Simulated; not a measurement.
## MnSe: the effect of functional

The system is MnSe.

```
Se Mn
1.0
     0.00000    2.89047    2.89047
     2.89047    0.00000    2.89047
     2.89047    2.89047    0.00000
Se Mn
1 1
Cartesian
  4.3357 4.3357 4.3357
  0.0000 0.0000 0.0000
```

The cell isn't the ideal one: volume scaled by 0.98.

Alike in all runs:

| Property | Result |
| --- | --- |
| Program | unnamed code |
| Task | single point |
| Potentials or basis | built-in PAW |
| k mesh | 8 × 8 × 8 |
| Occupations | fermi-dirac, width 0.05 eV |
| Spin | collinear spin, ferromagnetic start |
| Starting moments | [0.0, 4.0] μB |

| functional | cutoff | gap on the mesh (eV) | pressure (GPa) | moment (μB) |
| --- | --- | --- | --- | --- |
| LDA | 420 eV (not typed: the program's choice for these potentials) | none | -2.6 | 4.73 |
| PBEsol | 420 eV (not typed: the program's choice for these potentials) | none | 0.6 | 4.84 |
| r2SCAN | 500 eV (not typed: the program's choice for these potentials) | ? | ? | ? |

Question: What does the run with functional r2SCAN give?

Answer: gap on the mesh 0.40 eV; pressure 4.7 GPa; moment 5.00 μB.

Caveats: a cell with one magnetic atom can't hold antiferromagnetic order, which such compounds often take; the PAW data sets come from PBE, with cores solved anew for the run's functional, which leaves a small shift of forces and pressure; semilocal functionals often make such compounds metallic where correlation or magnetic order opens a gap, which also shifts bond lengths (some runs); the magnetic or orbital state may not be the lowest (some runs).

A k mesh can miss the band edges.

A gap of «none» marks a metal or a gap under the smearing width.

Runs at the PBE level aren't shown here.

Wall times with 2 atoms in the input: PBEsol single point, 4.7 s; LDA single point, 4.8 s; r2SCAN single point, 14 s. They ran on 2 threads of Arm Neoverse V1. Launch command: `dft run input.yaml --threads 2 --pin off --max-ram 5632MiB --backend cpu --events-out ev --progress --plain --runs-dir out`. This isn't a like-for-like benchmark. The hosts were shared, and the program was a development build.
